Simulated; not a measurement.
Crystal: YNiC2.

```xyz
4
Lattice="3.6105 0.0000 0.0000 0.0000 2.2428 2.9912 0.0000 -2.2428 2.9912" Properties=species:S:1:pos:R:3 pbc="T T T"
Y     0.0000    0.0000    0.0188
Ni    1.8053    0.0000    3.6698
C     1.8053   -0.6846    1.8140
C     1.8053    0.6846    1.8140
```

The cell is a database's computed one.

| Quantity | Value |
| --- | --- |
| Program | unnamed code |
| Task | single point |
| Functional | PBEsol |
| Potentials or basis | all-electron LAPW, scalar-relativistic |
| Cutoff | 566 eV (chosen from the basis error) |
| Basis error allowed | 0.001 eV/atom |
| k mesh | 7 × 8 × 8 |
| Occupations | fermi-dirac, width 0.05 eV |
| Spin | collinear spin, ferromagnetic start |
| Starting moments | [0.0, 1.0, 0.0, 0.0] μB |

On this cell: pressure -3.6 GPa; largest force 0.180 eV/Å; net moment 0.00 μB per cell; band gap on the k mesh none (metal or under the smearing width).

The same run follows on a disturbed copy (atoms moved at random, drawn with an rms of 0.05 Å):

```
CELL_PARAMETERS angstrom
3.61052 0.00000 0.00000
0.00000 2.24280 2.99123
0.00000 -2.24280 2.99123
ATOMIC_POSITIONS crystal
Y 0.99552 0.02057 0.00225
Ni 0.49311 0.61062 0.61846
C 0.50433 0.15162 0.45319
C 0.50506 0.45843 0.14375
```

What does the disturbed cell give?

The energy (extrapolated to zero smearing) moves by +8.4 meV/atom; pressure -3.8 GPa; largest force 0.775 eV/Å; net moment 0.00 μB per cell; band gap on the k mesh none (metal or under the smearing width).

Forces in eV/Å, atoms in the order of the input:
```
Y    0.097 -0.270 -0.359
Ni   0.202  0.723 -0.190
C   -0.133  0.129  0.088
C   -0.166 -0.583  0.460
```

Stress tensor (GPa, compression positive):
```
-3.53 -0.13 -0.34
-0.13 -3.08 -0.27
-0.34 -0.27 -4.87
```

Caveats: the starting moments weren't kept.

Timing: of two timed runs behind this (PBEsol single point; inputs of 4 atoms), the shorter took 1.7 min of wall time and the longer 4.9 min, on 4 threads of Arm Neoverse V2. Launch command: `dft run input.yaml --threads 4 --pin off --max-ram 12288MiB --backend cpu --events-out ev --progress --plain --runs-dir out`. The hosts were shared, and the program was a development build.
